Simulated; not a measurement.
**Convergence of LaS**

```yaml
crystal:
  lattice:
    - [0.00000, 2.92100, 2.92100]
    - [2.92100, 0.00000, 2.92100]
    - [2.92100, 2.92100, 0.00000]
  atoms:
    - { symbol: La, position: [0.00000, 0.00000, 0.00000] }
    - { symbol: S, position: [0.50000, 0.50000, 0.50000] }
```

Atom numbers follow the list: La1, S2.

The cell is COD entry 9008660, as deposited and not checked against the literature; nothing was relaxed. It is an old determination, and later ones may differ.

No spin–orbit coupling, which matters for the heavy atoms here.

Theory: DFT, PBE, all-electron LAPW, scalar-relativistic.

Sampling and basis: a Γ-centred 9×9×9 k mesh, Fermi–Dirac smearing of 0.03 eV, basis error target 0.5 meV/atom, no spin polarisation. One setting is then changed at a time.

```json
{"filling": "Fermi–Dirac 0.03 eV (base)", "energy at zero smearing less the base's (meV/atom)": "0.0", "P (GPa)": "1.74", "cutoff chosen (eV)": "182"}
{"filling": "tetrahedron", "energy at zero smearing less the base's (meV/atom)": "?", "P (GPa)": "–", "cutoff chosen (eV)": "182"}
{"filling": "Gaussian 0.2 eV", "energy at zero smearing less the base's (meV/atom)": "-0.2", "P (GPa)": "1.77", "cutoff chosen (eV)": "182"}
{"filling": "Fermi–Dirac 0.15 eV", "energy at zero smearing less the base's (meV/atom)": "?", "P (GPa)": "1.91", "cutoff chosen (eV)": "182"}
{"filling": "Fermi–Dirac 0.28 eV", "energy at zero smearing less the base's (meV/atom)": "4.3", "P (GPa)": "2.48", "cutoff chosen (eV)": "182"}
{"filling": "Methfessel–Paxton 0.2 eV", "energy at zero smearing less the base's (meV/atom)": "-0.1", "P (GPa)": "1.73", "cutoff chosen (eV)": "182"}
```

(1) What belongs in the row "Fermi–Dirac 0.15 eV", column "energy at zero smearing less the base's (meV/atom)"?

(2) Give the missing entry: row "tetrahedron", column "energy at zero smearing less the base's (meV/atom)".

## Answers

(1) 0.7.

(2) 3.0.

Run times: 6 timed runs behind this (inputs of 2 atoms) took 7.1 to 15 s of wall time each (median 7.3 s), on one thread (processor not recorded). Launch command of the longest: `dft run input.yaml --threads 1 --pin off --max-ram 2048MiB --backend cpu --events-out ev --progress --plain --runs-dir out`. The program was a development build.
